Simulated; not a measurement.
YRh₂ under pressure: fit and missing row

YRh₂, Fd-3m, a = 7.498 Å. The structure is a COD entry; whether it is the stable form wasn't checked. The program: r2SCAN, PAW, 500 eV, Γ-centred 8×8×8 mesh on 6 atoms, Gaussian smearing 0.10 eV; no spin polarisation. Cell and atoms are relaxed at each pressure, and no other structure is tried, so the rows at high pressure may lie past a change of phase.

| V (Å³/atom) | P (GPa) |
| --- | --- |
| 13.207 | 90.00 |
| 14.470 | 50.00 |
| 15.650 | 24.99 |
| 16.501 | 12.00 |
| 17.164 | 4.05 |
| ? | 0.99 |
| 17.566 | -0.01 |
| 17.673 | -1.00 |

**Question.** Take V0 = 17.566 Å³/atom, count pressures from its P0 = -0.01 GPa, fit the third-order Birch–Murnaghan form to the other rows, and predict the missing volume.

**Answer.** With the Eulerian strain f = ½[(V0/V)^(2/3) − 1] and y = (P − P0)/[3f(1 + 2f)^(5/2)], the form is the line y = B0 + 1.5 B0 (B0′ − 4) f. Rows (f, y): 0.10471, 178.1; 0.06899, 174.9; 0.04002, 171.8; 0.02129, 169.4; 0.00778, 167.4; -0.00202, 165.0. Means f = 0.04013, y = 171.10; Σ(Δf)² = 0.008182, ΣΔfΔy = 0.9705; the slope is their ratio. y = 166.3 + 118.6 f GPa, so B0 = 166.3 GPa and B0′ = 4 + 2 × (118.6)/(3 × 166.3) = 4.48. P = 0.99 GPa is met at f = 0.00198 (y = 166.53), so V = V0 (1 + 2f)^(−3/2) = 17.462 Å³/atom. The run gave 17.462 Å³/atom, the same to the digits shown.

The mesh isn't the same in all rows (8×8×8, 10×10×10).

Cost: 8 of the runs behind this (inputs of 6 atoms) took 45 s to 2.3 min of wall time each (median 90 s), on one thread of Arm Neoverse V1. Of these: r2SCAN cell relaxation, 93 s. Launch command: `dft run input.yaml --threads 1 --pin off --max-ram 2560MiB --backend cpu --events-out ev --progress --plain --runs-dir out`. The hosts were shared, so the times are rough. The program was a development build.
